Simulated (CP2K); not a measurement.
Wanted: the native input for a CP2K 2026.2 run.

* Task: single point
* Functional: PBEsol
* Potentials or basis: POTENTIAL_UZH Zr GTH-PBE-q12, Ti GTH-PBE-q12, N GTH-PBE-q5; TZVP-MOLOPT-PBE-GTH basis
* Density cutoff: 6123 eV
* k mesh: 8 × 8 × 6
* Occupations: fermi-dirac, width 0.05 eV
* Spin: no spin polarisation
* SCF solver: diagonalisation with k points
* Quickstep method: GPW
* EPS_DEFAULT: 1.0E-10
* EPS_SCF: 1.0E-6
* MAX_SCF: 100
* SCF_GUESS: ATOMIC
* k points reduced by the point group: yes
* Mesh centred on Gamma: yes
* CHOLESKY: OFF
* EPS_EIGVAL: 1.0E-7
* MIXING METHOD: BROYDEN_MIXING
* MIXING ALPHA: 0.4
* NBUFFER: 8
* NGRIDS: 4
* Basis sets: Zr TZVP-MOLOPT-PBE-GTH-q12, Ti TZVP-MOLOPT-PBE-GTH-q12, N TZVP-MOLOPT-PBE-GTH-q5
* Potentials: Zr GTH-PBE-q12 of POTENTIAL_UZH, Ti GTH-PBE-q12 of POTENTIAL_UZH, N GTH-PBE-q5 of POTENTIAL_UZH
* ADDED_MOS: [20]
* MPI ranks: 3
* REL_CUTOFF (Ry): 60 Ry
* MIXING BETA (1/bohr): 1.5 1/bohr
* CUTOFF of the grids: 450 Ry

Crystal: ZrTiN2.

```xyz
4
Lattice="3.1587 0.0000 0.0000 0.0000 3.1587 0.0000 0.0000 0.0000 4.4597" Properties=species:S:1:pos:R:3 pbc="T T T"
Zr   -0.0185    0.0119    0.0411
Ti    1.5841    1.5701    2.2257
N     1.6010    1.5867   -0.0233
N     0.0476   -0.0193    2.2920
```

The cell comes from a database or a generator and needn't be the stable form of this composition.

The cell isn't the ideal one: atoms moved at random, drawn with an rms of 0.05 Å.

One way to write it, as run:

zrtin2_scf.inp

```
&GLOBAL
  PROJECT zrtin2_scf
  RUN_TYPE ENERGY_FORCE
  PRINT_LEVEL LOW
&END GLOBAL
&FORCE_EVAL
  METHOD QS
  STRESS_TENSOR ANALYTICAL
  &DFT
    BASIS_SET_FILE_NAME BASIS_MOLOPT_UZH
    POTENTIAL_FILE_NAME POTENTIAL_UZH
    &MGRID
      CUTOFF 450
      REL_CUTOFF 60
      NGRIDS 4
    &END MGRID
    &QS
      METHOD GPW
      EPS_DEFAULT 1.0E-10
    &END QS
    &KPOINTS
      SCHEME MONKHORST-PACK 8 8 6
      GAMMA_CENTERED T
      SYMMETRY T
      SYMMETRY_BACKEND SPGLIB
    &END KPOINTS
    &SCF
      SCF_GUESS ATOMIC
      EPS_SCF 1.0E-6
      MAX_SCF 100
      ADDED_MOS 20
      CHOLESKY OFF
      EPS_EIGVAL 1.0E-7
      &DIAGONALIZATION ON
        ALGORITHM STANDARD
      &END DIAGONALIZATION
      &MIXING ON
        METHOD BROYDEN_MIXING
        ALPHA 0.4
        BETA 1.5
        NBUFFER 8
      &END MIXING
      &SMEAR ON
        METHOD FERMI_DIRAC
        ELECTRONIC_TEMPERATURE [K] 580.226
      &END SMEAR
    &END SCF
    &XC
      &XC_FUNCTIONAL
        &GGA_X_PBE_SOL
        &END GGA_X_PBE_SOL
        &GGA_C_PBE_SOL
        &END GGA_C_PBE_SOL
      &END XC_FUNCTIONAL
    &END XC
    &PRINT
      &KPOINTS ON
      &END KPOINTS
      &MULLIKEN ON
      &END MULLIKEN
      &MO ON
        ENERGIES T
        OCCUPATION_NUMBERS T
        &EACH
          QS_SCF 0
        &END EACH
        ADD_LAST NUMERIC
      &END MO
      &LOWDIN ON
      &END LOWDIN
      &HIRSHFELD ON
        SHAPE_FUNCTION DENSITY
      &END HIRSHFELD
      &E_DENSITY_CUBE ON
        STRIDE 1
      &END E_DENSITY_CUBE
      &V_HARTREE_CUBE ON
        STRIDE 1
      &END V_HARTREE_CUBE
      &ELF_CUBE ON
        STRIDE 1
      &END ELF_CUBE
    &END PRINT
  &END DFT
  &SUBSYS
    &CELL
      A 3.1587430000 0.0000000000 0.0000000000
      B 0.0000000000 3.1587430000 0.0000000000
      C 0.0000000000 0.0000000000 4.4596630000
      PERIODIC XYZ
    &END CELL
    &COORD
      SCALED
      Zr  -0.0058460000 0.0037690000 0.0092090000
      Ti  0.5014910000 0.4970720000 0.4990840000
      N   0.5068520000 0.5023060000 -0.0052260000
      N   0.0150660000 -0.0061140000 0.5139300000
    &END COORD
    &KIND Zr
      BASIS_SET TZVP-MOLOPT-PBE-GTH-q12
      POTENTIAL GTH-PBE-q12
    &END KIND
    &KIND Ti
      BASIS_SET TZVP-MOLOPT-PBE-GTH-q12
      POTENTIAL GTH-PBE-q12
    &END KIND
    &KIND N
      BASIS_SET TZVP-MOLOPT-PBE-GTH-q5
      POTENTIAL GTH-PBE-q5
    &END KIND
    &PRINT
      &ATOMIC_COORDINATES ON
      &END ATOMIC_COORDINATES
      &CELL ON
      &END CELL
    &END PRINT
  &END SUBSYS
  &PRINT
    &FORCES ON
    &END FORCES
    &STRESS_TENSOR ON
    &END STRESS_TENSOR
  &END PRINT
&END FORCE_EVAL
```

Potentials or basis: POTENTIAL_UZH Zr GTH-PBE-q12, Ti GTH-PBE-q12, N GTH-PBE-q5; TZVP-MOLOPT-PBE-GTH basis.

The run is started by

```bash
$ OMP_NUM_THREADS=1 mpirun -n 3 cp2k.psmp -i zrtin2_scf.inp -o zrtin2_scf.out
```

Results of the run:

The pressure is -7.0 GPa. The largest force is 0.722 eV/Å. The band gap on the k mesh is none (metal or under the smearing width) and the mulliken charges are Zr +1.69; Ti +1.52; N -1.72, -1.49 e. The hirshfeld charges are Zr +0.32; Ti +0.29; N -0.32, -0.29 e.

Caveat: Mulliken charges move with the basis; the potentials were made for another functional, which shifts forces and pressure; the basis of atomic orbitals isn't converged, which shifts pressures, moduli and gaps.

Wall time 78 s on 3 MPI ranks on Intel(R) Xeon(R) 6975P-C (Granite Rapids), on a shared host.
